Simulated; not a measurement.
**From the elastic tensor of Ni3Pt to moduli and sound speeds**

Theory: DFT PBE, scalar-relativistic, plane waves, PAW. Plane waves to 420 eV; Γ-centred k mesh 12×12×12; Gaussian smearing of 0.20 eV. Collinear spin, site moments 0.7, 0.7, 0.7, 0.3 μB.

Space group Pm-3m (No. 221), cubic, a = 3.656 Å. Ni has 4 Pt at 2.59 Å and 8 Ni at 2.59 Å; around Pt lie 12 Ni at 2.59 Å.

It was relaxed at this level from a Materials Project cell. In a metal, frequencies and elastic constants depend on the k mesh and the smearing, soft modes and shear constants most. Spin–orbit coupling is left out, which matters for heavy elements.

Relaxed-ion constants (GPa, on the Cartesian axes of the calculation):
```
283.5 165.7 165.7   0.0   0.0   0.0
165.7 283.5 165.7   0.0   0.0   0.0
165.7 165.7 283.5   0.0   0.0   0.0
  0.0   0.0   0.0 123.4   0.0   0.0
  0.0   0.0   0.0   0.0 123.4   0.0
  0.0   0.0   0.0   0.0   0.0 123.4
```

Density 12.610 g/cm³; 4 atoms in 48.88 Å³.

With S = C⁻¹: B_V = (C11+C22+C33+2(C12+C13+C23))/9, G_V = (C11+C22+C33−C12−C13−C23+3(C44+C55+C66))/15, 1/B_R = S11+S22+S33+2(S12+S13+S23), 15/G_R = 4(S11+S22+S33−S12−S13−S23)+3(S44+S55+S66); Hill is their mean. Then v_l = √((B+4G/3)/ρ), v_t = √(G/ρ), v_m = [(2/v_t³+1/v_l³)/3]^(−1/3) and Θ = (ħ/k_B)·v_m·(6π²n/V)^(1/3) for n atoms in the volume V; E = 9BG/(3B+G), ν = (3B−2G)/(2(3B+G)) and A^U = 5G_V/G_R + B_V/B_R − 6.

```
Bulk modulus, Voigt / Reuss / Hill          : 204.9 / 204.9 / 204.9 GPa
Shear modulus, Voigt / Reuss / Hill         : 97.6 / 85.8 / 91.7 GPa
Young's modulus                             : 239 GPa
Poisson ratio                               : 0.305
Pugh ratio B/G                              : 2.23 (over 1.75, the rule of thumb for ductile)
Universal anisotropy index                  : 0.69
Longitudinal and transverse sound speeds    : 5094 and 2697 m/s
Debye temperature from the mean sound speed : 390 K
```

The PBE elastic-constant run behind this (4 atoms in its input) needed 2.2 min of wall time on one thread of AMD EPYC 9R45 (Zen 5), with a peak memory of 1.2 GiB. The command was `dft run input.yaml --threads 1 --pin off --max-ram 2560MiB --backend cpu --events-out ev --progress --plain --runs-dir out`. The host was shared, and the program was a development build.
